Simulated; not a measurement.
## HgSe under changes of volume

One of the cells (24.506 Å³/atom); the others are scaled copies at fixed shape and fractional positions:

```
Hg Se
1.0
     0.00000    2.90461    2.90461
     2.90461    0.00000    2.90461
     2.90461    2.90461    0.00000
Hg Se
1 1
Direct
  0.00000 0.00000 0.00000
  0.50000 0.50000 0.50000
```

Measurements of this composition are mostly on another form, of space group No. 216.

* Program: an electronic-structure code
* Functional: PBEsol
* Potentials or basis: built-in PAW
* Cutoff: 420 eV (not typed: the program's choice for these potentials)
* k mesh: 8 × 8 × 8
* Occupations: fermi-dirac, width 0.05 eV
* Spin: no spin polarisation

| volume (Å³/atom) | energy over the lowest point (meV/atom) | pressure (GPa) |
| --- | --- | --- |
| 23.035 | 0.00 | -0.7 |
| 23.525 | 4.38 | -2.1 |
| 24.015 | 12.62 | -3.3 |
| 24.506 | 24.24 | -4.3 |
| 24.996 | 38.80 | -5.2 |
| 25.486 | 55.93 | -6.0 |
| 25.976 | ? | ? |

Task: What does the run at 25.976 Å³/atom give?

Result: Energy over the lowest point 75.29 meV/atom; pressure -6.6 GPa.

Worked out: A Birch-Murnaghan fit of order 3 (a polynomial in V^(-2/3)) to the other rows has its minimum at 22.79 Å³/atom, just outside them, with B0 = V·E''(V) = 71 GPa and B' = 5.1. It gives 75.31 meV/atom at 25.976 Å³/atom, against the run's 75.29, and -dE/dV = -6.7 GPa, against -6.6.

Energies are extrapolated to zero smearing.

Caveats: the PAW data sets come from PBE, with cores solved anew for the run's functional, which leaves a small shift of forces and pressure.

Timing: 7 timed runs behind this (PBEsol single point; inputs of 2 atoms) needed 0.62 to 0.83 s of wall time each (median 0.63 s), on 2 threads of Intel Xeon 6975P-C (Granite Rapids). Launch command: `dft run input.yaml --threads 2 --pin off --max-ram 5632MiB --backend cpu --events-out ev --progress --plain --runs-dir out`. The hosts were shared with other jobs. The program was a development build.
